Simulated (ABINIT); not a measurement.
# TiPd2 (I4/mmm) in ABINIT: single point with PBEsol

Aim: the single point of TiPd2 with PBEsol.

Program: ABINIT 10.8.3 (patched build). These are calculated values, not measurements. Logs are shortened: lines on timing, memory, paths and dates and some standing lists are left out, and cuts for length are marked. The log counts tension as positive stress, the text compression.

### Step 1. The structure

The structure is tetragonal, space group I4/mmm (No. 139). The conventional cell has a = 3.275 Å, b = 3.275 Å, c = 8.776 Å, α = 90.00°, β = 90.00°, γ = 90.00°. Around Pd (site symmetry 4mm) lie 5 Ti at 2.69 to 3.01 Å and 5 Pd at 2.75 to 2.83 Å. Ti (site symmetry 4/mmm) is surrounded by 10 Pd at 2.69 to 3.01 Å.

The cell comes from a database or a generator and needn't be the stable form of this composition.

### Step 2. Single point, PBEsol

run.abi

```
pp_dirpath "./"
pseudos "Pd.upf, Ti.upf"

acell 3*1.0
rprim
    -3.0942337770     3.0942337770     8.2925585410
     3.0942337770    -3.0942337770     8.2925585410
     3.0942337770     3.0942337770    -8.2925585410
ntypat 2
znucl 46 22
natom 3
typat 1 1 2
xred
     0.3431350000     0.3431350000     0.0000000000
     0.6568650000     0.6568650000     0.0000000000
     0.0000000000     0.0000000000     0.0000000000

ecut 1142.878222 eV

kptopt 1
ngkpt 8 8 8
nshiftk 1
shiftk 0.0 0.0 0.0

ixc -116133

nband 29
occopt 3
tsmear 0.00183747

nstep 100
tolvrs 1.0e-10

iomode 3
prtwf 0
prtden 0
prteig 0
prtebands 0
enunit 2
```

Potentials or basis: PseudoDojo NC SR PBEsol v0.4.1 standard.

On the command line:

```sh
> mpirun --bind-to none -np 4 abinit run.abi > log 2>&1
```

run.abo:

```text
.Version 10.8.3 of ABINIT
 Symmetries : space group I4/m m m (#139); Bravais tI (body-center tetrag.)
================================================================================
 Values of the parameters that define the memory need of the present run
     intxc =       0    ionmov =       0      iscf =       7    lmnmax =       6
     lnmax =       6     mgfft =      60  mpssoang =       3    mqgrid =    3001
     natom =       3  nloc_mem =       1    nspden =       1   nspinor =       1
    nsppol =       1      nsym =      16    n1xccc =    2501    ntypat =       2
    occopt =       3   xclevel =       2
       mpw =        4157          nfft =      216000          nkpt =          59
================================================================================
================================================================================

--------------------------------------------------------------------------------
------------- Echo of variables that govern the present computation ------------
--------------------------------------------------------------------------------
 -outvars: echo values of preprocessed input variables --------
            acell      1.0000000000E+00  1.0000000000E+00  1.0000000000E+00 Bohr
              amu      1.06420000E+02  4.78800000E+01
             ecut      4.20000000E+01 Hartree
           enunit           2
                       outvar_i_n : Printing only first  50 k-points.
              ixc     -116133
                       outvar_i_n : Printing only first  50 k-points.
         kptrlatt        8    0    0      0    8    0      0    0    8
          kptrlen      4.95077404E+01
            natom           3
            nband          29
            ngfft          60      60      60
             nkpt          59
            nstep         100
             nsym          16
           ntypat           2
                       prtocc : prtvol=0, do not print more k-points.
           occopt           3
           prtden           0
        prtebands           0
           prteig           0
            prtwf           0
            rprim     -3.0942337770E+00  3.0942337770E+00  8.2925585410E+00
                       3.0942337770E+00 -3.0942337770E+00  8.2925585410E+00
                       3.0942337770E+00  3.0942337770E+00 -8.2925585410E+00
          spgroup         139
           tolvrs      1.00000000E-10
           tsmear      1.83747000E-03 Hartree
            typat      1  1  2
                       outvars : Printing only first  50 k-points.
           xangst      4.2372557834E-17 -2.1348965812E-17  3.0115126589E+00
                      -2.5781242669E-16  2.9805799119E-16  5.7649533351E+00
                       0.0000000000E+00  0.0000000000E+00  0.0000000000E+00
            xcart      8.0072529561E-17 -4.0343698456E-17  5.6909341499E+00
                      -4.8719487830E-16  5.6324797298E-16  1.0894182932E+01
                       0.0000000000E+00  0.0000000000E+00  0.0000000000E+00
             xred      3.4313500000E-01  3.4313500000E-01  6.4198173067E-18
                       6.5686500000E-01  6.5686500000E-01  1.2289487505E-17
                       0.0000000000E+00  0.0000000000E+00  0.0000000000E+00
            znucl       46.00000   22.00000

================================================================================

 chkinp: Checking input parameters for consistency.

================================================================================
== DATASET  1 ==================================================================

--- !DatasetInfo
iteration_state: {dtset: 1, }
dimensions: {natom: 3, nkpt: 59, mband: 29, nsppol: 1, nspinor: 1, nspden: 1, mpw: 4157, }
cutoff_energies: {ecut:  42.0, pawecutdg:  -1.0, }
electrons: {nelect:   4.80000000E+01, charge:   0.00000000E+00, occopt:   3.00000000E+00, tsmear:   1.83747000E-03, }
meta: {optdriver: 0, ionmov: 0, optcell: 0, iscf: 7, paral_kgb: 0, }
...

 Real(R)+Recip(G) space primitive vectors, cartesian coordinates (Bohr,Bohr^-1):
 R(1)= -3.0942338  3.0942338  8.2925585  G(1)=  0.0000000  0.1615909  0.0602950
 R(2)=  3.0942338 -3.0942338  8.2925585  G(2)=  0.1615909  0.0000000  0.0602950
 R(3)=  3.0942338  3.0942338 -8.2925585  G(3)=  0.1615909  0.1615909  0.0000000
 Unit cell volume ucvol=  3.1758120E+02 bohr^3
 Angles (23,13,12)=  1.41461761E+02  1.41461761E+02  5.56404026E+01 degrees

 getcut: wavevector=  0.0000  0.0000  0.0000  ngfft=  60  60  60
         ecut(hartree)=     42.000   => boxcut(ratio)=   2.19487

[... 50 lines left out ...]
comment   : Summary of ground state results
lattice_vectors:
- [ -3.0942338,   3.0942338,   8.2925585, ]
- [  3.0942338,  -3.0942338,   8.2925585, ]
- [  3.0942338,   3.0942338,  -8.2925585, ]
lattice_lengths: [   9.37630,    9.37630,    9.37630, ]
lattice_angles: [141.462, 141.462,  55.640, ] # degrees, (23, 13, 12)
lattice_volume:   3.1758120E+02
convergence: {deltae: -6.992E-12, res2:  1.451E-12, residm:  1.215E-03, diffor: null, }
etotal    :  -3.29093490E+02
entropy   :   0.00000000E+00
fermie    :   4.27276002E-01
cartesian_stress_tensor: # hartree/bohr^3
- [  2.77742570E-04,   0.00000000E+00,   0.00000000E+00, ]
- [  0.00000000E+00,   2.77742570E-04,   0.00000000E+00, ]
- [  0.00000000E+00,   0.00000000E+00,   3.05601180E-04, ]
pressure_GPa:  -8.4447E+00
xred      :
- [  3.4314E-01,   3.4314E-01,   6.4198E-18, Pd]
- [  6.5687E-01,   6.5687E-01,   1.2289E-17, Pd]
- [  0.0000E+00,   0.0000E+00,   0.0000E+00, Ti]
cartesian_forces: # hartree/bohr
- [ -1.87699532E-19,   2.45981337E-19,   1.71845047E-03, ]
- [  1.87699532E-19,  -2.45981337E-19,  -1.71845047E-03, ]
- [ -0.00000000E+00,  -0.00000000E+00,  -7.22801448E-20, ]
force_length_stats: {min:   7.22801448E-20, max:   1.71845047E-03, mean:   1.14563365E-03, }
...

 Integrated electronic density in atomic spheres:
 ------------------------------------------------
 Atom  Sphere_radius  Integrated_density
    1        2.00000         15.25907055
    2        2.00000         15.25907055
    3        2.00000          9.41553721
================================================================================

 ----iterations are completed or convergence reached----

 Mean square residual over all n,k,spin=   12.110E-07; max=  12.149E-04
 reduced coordinates (array xred) for    3 atoms
       0.343135000000      0.343135000000      0.000000000000
       0.656865000000      0.656865000000      0.000000000000
       0.000000000000      0.000000000000      0.000000000000
 rms dE/dt=  1.1635E-02; max dE/dt=  1.4250E-02; dE/dt below (all hartree)
    1      -0.014250351135     -0.014250351135      0.014250351135
    2       0.014250351135      0.014250351135     -0.014250351135
    3       0.000000000000      0.000000000000      0.000000000000

 cartesian coordinates (angstrom) at end:
    1      0.00000000000000    -0.00000000000000     3.01151265885064
    2     -0.00000000000000     0.00000000000000     5.76495333514776
    3      0.00000000000000     0.00000000000000     0.00000000000000

 cartesian forces (hartree/bohr) at end:
    1     -0.00000000000000     0.00000000000000     0.00171845047158
    2      0.00000000000000    -0.00000000000000    -0.00171845047158
    3     -0.00000000000000    -0.00000000000000    -0.00000000000000
 frms,max,avg= 8.1008532E-04 1.7184505E-03   0.000E+00  0.000E+00  0.000E+00 h/b

 cartesian forces (eV/Angstrom) at end:
    1     -0.00000000000000     0.00000000000000     0.08836627616412
    2      0.00000000000000    -0.00000000000000    -0.08836627616412
    3     -0.00000000000000    -0.00000000000000    -0.00000000000000
 frms,max,avg= 4.1656262E-02 8.8366276E-02   0.000E+00  0.000E+00  0.000E+00 e/A
 length scales=  1.000000000000  1.000000000000  1.000000000000 bohr
              =  0.529177210544  0.529177210544  0.529177210544 angstroms
 Fermi (or HOMO) energy (hartree) =   0.42728   Average Vxc (hartree)=  -0.48191
 Eigenvalues (hartree) for nkpt=  59  k points:
 kpt#   1, nband= 29, wtk=  0.00195, kpt=  0.0000  0.0000  0.0000 (reduced coord)
  -2.67154   -2.67031   -1.67150   -1.41538   -1.41385   -1.41385   -1.41114   -1.41114
  -1.40830   -0.80178   -0.79970   -0.79970    0.16926    0.27459    0.28144    0.29194
   0.30275    0.31451    0.33321    0.33321    0.34306    0.34306    0.37577    0.41018
   0.46180    0.46195    0.46195    0.50611    0.60496
      occupation numbers for kpt#   1
   2.00000    2.00000    2.00000    2.00000    2.00000    2.00000    2.00000    2.00000
   2.00000    2.00000    2.00000    2.00000    2.00000    2.00000    2.00000    2.00000
   2.00000    2.00000    2.00000    2.00000    2.00000    2.00000    2.00000    1.99982
   0.00000    0.00000    0.00000    0.00000    0.00000
 prteigrs : prtvol=0 or 1, do not print more k-points.

 Fermi (or HOMO) energy (eV) =  11.62677   Average Vxc (eV)= -13.11350
 Eigenvalues (   eV  ) for nkpt=  59  k points:
 kpt#   1, nband= 29, wtk=  0.00195, kpt=  0.0000  0.0000  0.0000 (reduced coord)
 -72.69634  -72.66282  -45.48375  -38.51433  -38.47269  -38.47269  -38.39898  -38.39898
 -38.32169  -21.81752  -21.76107  -21.76107    4.60576    7.47193    7.65848    7.94396
   8.23822    8.55822    9.06716    9.06716    9.33524    9.33524   10.22536   11.16153
  12.56611   12.57030   12.57030   13.77186   16.46192
 prteigrs : prtvol=0 or 1, do not print more k-points.

--- !EnergyTerms
iteration_state     : {dtset: 1, }
comment             : Components of total free energy in Hartree
kinetic             :  1.14011370648617E+02
hartree             :  6.78037449730080E+01
xc                  : -4.95765941461442E+01
Ewald energy        : -2.38379005591845E+02
psp_core            :  1.01438373037265E+01
local_psp           : -2.35900074434574E+02
non_local_psp       :  2.80392510802106E+00
internal            : -3.29092796139191E+02
'-kT*entropy'       : -6.93974435244221E-04
total_energy        : -3.29093490113626E+02
total_energy_eV     : -8.95509007051981E+03
band_energy         : -2.80375352142066E+01
...

 Cartesian components of stress tensor (hartree/bohr^3)
  sigma(1 1)=  2.77742570E-04  sigma(3 2)=  0.00000000E+00
  sigma(2 2)=  2.77742570E-04  sigma(3 1)=  0.00000000E+00
  sigma(3 3)=  3.05601180E-04  sigma(2 1)=  0.00000000E+00

-Cartesian components of stress tensor (GPa)         [Pressure= -8.4447E+00 GPa]
- sigma(1 1)=  8.17146851E+00  sigma(3 2)=  0.00000000E+00
- sigma(2 2)=  8.17146851E+00  sigma(3 1)=  0.00000000E+00
- sigma(3 3)=  8.99109713E+00  sigma(2 1)=  0.00000000E+00

== END DATASET(S) ==============================================================
================================================================================

 -outvars: echo values of variables after computation  --------
            acell      1.0000000000E+00  1.0000000000E+00  1.0000000000E+00 Bohr
           etotal     -3.2909349011E+02
            fcart     -1.8769953177E-19  2.4598133723E-19  1.7184504716E-03
                       1.8769953177E-19 -2.4598133723E-19 -1.7184504716E-03
                      -0.0000000000E+00 -0.0000000000E+00 -7.2280144832E-20
            rprim     -3.0942337770E+00  3.0942337770E+00  8.2925585410E+00
                       3.0942337770E+00 -3.0942337770E+00  8.2925585410E+00
                       3.0942337770E+00  3.0942337770E+00 -8.2925585410E+00
           strten      2.7774256954E-04  2.7774256954E-04  3.0560118008E-04
                       0.0000000000E+00  0.0000000000E+00  0.0000000000E+00
           xangst      4.2372557834E-17 -2.1348965812E-17  3.0115126589E+00
                      -2.5781242669E-16  2.9805799119E-16  5.7649533351E+00
                       0.0000000000E+00  0.0000000000E+00  0.0000000000E+00
             xred      3.4313500000E-01  3.4313500000E-01  6.4198173067E-18
                       6.5686500000E-01  6.5686500000E-01  1.2289487505E-17
                       0.0000000000E+00  0.0000000000E+00  0.0000000000E+00
 Calculation completed.
```

It took 3.1 min on 4 MPI ranks of Intel Xeon Platinum 8488C (Sapphire Rapids), shared host; peak memory 0.6 GiB.

Results:

```yaml
Free_energy: -8955.0901 eV
Pressure: -8.4 GPa
Largest_force: 0.088 eV/Å
Band_gap_on_the_k_mesh: none (metal or under the smearing width)
Valence_electrons_inside_the_program's_atomic_spheres: Pd 15.26; Ti 9.42
```

Forces on the atoms (eV/Å):
```
Pd   0.000  0.000  0.088
Pd   0.000  0.000 -0.088
Ti   0.000  0.000  0.000
```
